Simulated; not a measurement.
Crystal: ZrTiN2.

```
Zr Ti N
1.0
     1.57391    0.90870    5.11815
    -1.57391    0.90870    5.11815
     0.00000   -1.81740    5.11815
Zr Ti N
1 1 2
Direct
  0.50000 0.50000 0.50000
  0.00000 0.00000 0.00000
  0.25633 0.25633 0.25633
  0.74367 0.74367 0.74367
```

The cell comes from a database or a generator and needn't be the stable form of this composition.

Below is the output of the program for this cell. Logs are shortened: lines on timing, memory, paths and dates and some standing lists are left out, and cuts for length are marked.

```text
Warning: output.stress: scf.convergence.dr2_threshold = 1e-7 eV (the SCF's general default) is looser than the 4e-10 eV advised for a printed stress (1e-10 eV for each atom of the cell: 4). What an SCF threshold leaves in a stress goes as its square root, and in the free energy as the threshold itself, and one threshold admits the most on a small cell: of the crystals measured, under no hybrid functional and no lock of the moments, on runs that ended without the residual-converged pass, on stresses that held no estimate of that error, the worst erred by over 100 MPa in a component at 1e-7 eV an atom and by under 5 at 1e-10. Set scf.convergence.dr2_threshold to 4e-10 eV or tighter. The threshold is an SCF's pass mark: one that does not reach it within its budget of iterations ends unconverged, or closes short of it on a stop that the run arms, and scf.convergence.dr2_threshold's page says what that costs each kind of run
Warning: output.stress: scf.exx.energy_threshold = 1e-6 eV is looser than the 4e-8 eV advised for a stress under a hybrid functional (1e-8 eV for each atom of the cell: 4). Every SCF of the exchange loop can meet its threshold on dr2 while the loop round them stops early: no threshold on dr2 bounds what that leaves in the stress. Set scf.exx.energy_threshold to 4e-8 eV or tighter. The threshold is the loop's pass mark: a loop that does not reach it within its budget of cycles ends unconverged, and scf.exx.energy_threshold's page has the law
basis.fft_grid_basis auto: the FFT boxes are laid along the combinations [[1, 0, -1], [0, 1, -1], [0, 0, 1]] of the cell's own vectors, 3.148, 3.148 and 5.431 Å long. The dense box has 24×24×40 points. Along the cell's own vectors, as sized, it would have 40×40×40, 2.78 times as many. Of the 12 symmetry operations that the crystal satisfies within crystal.symmetry.tolerance (time reversal apart; of a slab, those that keep its plane) the dense box along the cell's own vectors carries 12, and the one as laid loses 8 of those. basis.fft_grid_basis: typed keeps the cell's own vectors: state it where this run's energies or levels are differenced outside the engine with another run's, or held beside a run that keeps those vectors.
scf.n_extra_bands = 10 over 17 filled bands (N_el = 34.0): the run solves 27 bands
GPUs: using 1 of 1 available (devices: 1).
Engine: dft, x86_64-unknown-linux-gnu
Pseudopotentials: kind: paw
Pseudopotential: Zr, paw, valence charge 12, recommended cutoff 420 eV (normal), Zr.paw
Pseudopotential: Ti, paw, valence charge 12, recommended cutoff 420 eV (normal), Ti.paw
Pseudopotential: N, paw, valence charge 5, recommended cutoff 420 eV (normal), N.paw
Functional definition: HSE06
  parameter a = 0.25
  parameter omega = 0.11/bohr
  exchange = pbe_x - a*pbe_x_sr(omega) + a*exact_x_sr(omega)
  correlation = pbe_c
[... 85 lines left out ...]
Fermi energy:    17.303028 eV
--- Per-component energies (eV) ---
  E_band       = -197.533258
  E_kinetic    = 870.867535
  E_local      = -1443.074898  (includes V_loc(G=0)·N_el)
  E_nonlocal   = 168.326904
  E_hartree    = 512.602733
  E_xc         = -308.864697
  E_vxc        = -376.319691  (∫ρ·V_xc dr)
  E_exx        = -98.111421  (= α·E_x^exact, valence–valence)
  E_paw        = -4230.653455  (= ΣΔE_a)
  E_vpaw       = -246.315847  (= ΣTr[D̂ρ^β])
  E_aug_tail   = 0.000302  (compensation charges beyond the density's cutoff)
  E_ewald      = -2930.267866
  E_core_change = -0.610331  (= ΣΔE_core)
  E_smearing   = -0.014149  (= −TS)
  E_closure    = 0.000000  (closes the sum)
  Σ components = -7459.799341   (vs F -7459.799341, Δ=-9.09e-13)
--- Forces (eV/Å), atoms counted from 1 ---
  atom   1  Zr    -0.00000000     0.00000000     0.00000000
  atom   2  Ti     0.00000000    -0.00000000     0.00000000
  atom   3  N      0.00000000     0.00000000    -0.17417999
  atom   4  N     -0.00000000    -0.00000000     0.17417999
  max |Σ_I F_I| component: 2.89e-19 eV/Å
--- Stress (GPa, compression-positive) ---
       -9.339531       0.000000       0.000000
        0.000000      -9.339531       0.000000
        0.000000       0.000000      -9.975713
  P = ⅓ Tr σ = -9.5516 GPa (-95.516 kbar)
--- Band table (eV; the first three rows and the last of 65) ---
  k-point 0: bands = ["-45.7752", "-36.0324", "-20.4734", "-20.2611", "-20.2611", "-13.0012", "-12.2527", "-12.2527", "-1.6858", "0.9130", "8.1811", "10.6814", "10.6814", "14.1661", "14.1661", "14.2555", "16.7789", "16.7789", "16.8077", "18.5905", "18.5905", "20.1173", "20.3051", "20.3051", "21.8893", "22.6652", "24.7659"]
  k-point 1: bands = ["-45.7695", "-36.0115", "-20.4606", "-20.3129", "-20.2723", "-12.9619", "-12.4471", "-12.2906", "-1.3952", "0.7158", "8.5850", "10.8249", "10.8251", "12.6869", "13.5718", "13.5947", "16.6301", "17.5136", "17.5565", "18.9567", "19.2101", "20.0026", "20.2321", "20.2562", "22.6631", "23.2444", "24.6297"]
  k-point 2: bands = ["-45.7556", "-35.9605", "-20.4395", "-20.4262", "-20.2993", "-12.9032", "-12.8498", "-12.3804", "-0.7403", "0.3585", "9.3862", "10.6543", "11.0972", "11.1463", "12.4929", "12.7531", "16.3747", "18.5064", "18.6164", "18.8667", "19.7967", "20.0775", "20.6275", "21.0802", "22.7501", "24.2870", "24.8563"]
  k-point 64: bands = ["-45.7750", "-36.0334", "-20.4567", "-20.2613", "-20.2613", "-13.0636", "-12.2537", "-12.2537", "-0.5182", "-0.4630", "10.5896", "10.8154", "11.7770", "11.7770", "12.1167", "12.1167", "17.7952", "17.7952", "17.9055", "18.2014", "18.8681", "18.8681", "21.3006", "21.3006", "22.5702", "22.5702", "23.2388"]
```

Q: What input gives this log?

A: Band structure with HSE06, no spin polarisation. The files as run (others can give the same):

input
```
crystal:
  lattice:
    - [1.5739121241, 0.9086985885, 5.1181518042]
    - [-1.5739121241, 0.9086985885, 5.1181518042]
    - [0.0, -1.8173971771, 5.1181518042]
  atoms:
    - { symbol: Zr, position: [0.5, 0.5, 0.5] }
    - { symbol: Ti, position: [0.0, 0.0, 0.0] }
    - { symbol: "N", position: [0.256326, 0.256326, 0.256326] }
    - { symbol: "N", position: [0.743674, 0.743674, 0.743674] }
hamiltonian:
  xc: hse06
  pseudopotentials: { kind: paw }
kpoints:
  mp_grid: { grid: [8, 8, 8] }
  band_path:
    path:
      - [[0.0, 0.0, 0.0], [0.5, 0.0, 0.0], [0.5, 0.1876813148, -0.1876813148]]
      - [[0.8123186852, 0.5, 0.1876813148], [0.5, 0.5, 0.5], [0.0, 0.0, 0.0], [0.3438406574, 0.0, -0.3438406574]]
      - [[0.6561593426, 0.3438406574, 0.0], [0.5, 0.5, 0.0], [0.6561593426, 0.6561593426, 0.1876813148], [0.5, 0.5, 0.5]]
      - [[0.5, 0.0, 0.0], [0.8123186852, 0.3438406574, 0.3438406574]]
    npoints: 4
scf:
  occupations: { method: fermi_dirac, width: 0.05 }
  n_extra_bands: 10
output:
  forces: true
  stress: true
  eigenvalues: true
  fatbands: false
```

Caveat: the pressure holds a Pulay correction of +0.3 GPa for the finite cutoff; the PAW data sets come from PBE, with cores solved anew for the run's functional, which leaves a small shift of forces and pressure; the thresholds are loose for stress.

The HSE06 band structure behind this (4 atoms in its input) needed 4.4 min of wall time on one NVIDIA H100 GPU, with 2 threads of AMD EPYC 7R13 (Zen 3). The host was shared with other jobs. The program was a development build.
